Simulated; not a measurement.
## SnAu: how the energy converges with the cutoff

SnAu, P6_3/mmc, a = 4.314 Å, c = 5.512 Å. The structure is a COD entry; whether it is the stable form wasn't checked. The program: r2SCAN, PAW, cutoff varied, Γ-centred 12×12×8 mesh on 4 atoms, Gaussian smearing 0.10 eV; no spin polarisation. Single points at one geometry, the cutoff alone changed; ΔE is the energy at zero smearing over the run at 850 eV. The runs up to 460 eV lie under the cutoff recommended for these PAW datasets.

| cutoff (eV) | ΔE (meV/atom) |
| --- | --- |
| 150 | 46768.92 |
| 200 | 7633.76 |
| 250 | 974.74 |
| 300 | 84.38 |
| 350 | 10.49 |
| 380 | 6.72 |
| 460 | 2.86 |
| 500 | 1.99 |
| 520 | 1.75 |
| 600 | 1.33 |
| 700 | ? |

Q: Assume ΔE falls exponentially with the cutoff, fit y = ln ΔE against x, the cutoff in eV, to the other rows, and predict the missing value.

A: y = 10.753, 8.940, 6.882, 4.435, 2.350, 1.905, 1.051, 0.688, 0.560, 0.285. Means x = 371.0, y = 3.7849; Σ(Δx)² = 197490, ΣΔxΔy = -4754; the slope is their ratio. y = 12.72 − 0.02407 x, a factor of ten per 96 eV. At 700 eV this gives ΔE = 0.02 meV/atom. The run gave 0.94, a ratio of 0.02. Between neighbouring rows the decay runs from a factor of ten per 47 eV to one per 671 eV, so one exponential is only a rough guide.

1 further run of this set didn't finish or converge.

Time and hardware: 12 of the runs behind this (r2SCAN single point; inputs of 4 atoms) needed 9.4 to 99 s of wall time each (median 31 s), on one thread of Arm Neoverse V1 or Intel Xeon Platinum 8259CL (Skylake/Cascade Lake). Launch command: `dft run input.yaml --threads 1 --pin off --max-ram 2560MiB --backend cpu --events-out ev --progress --plain --runs-dir out`. The hosts were shared with other jobs. The program was a development build.
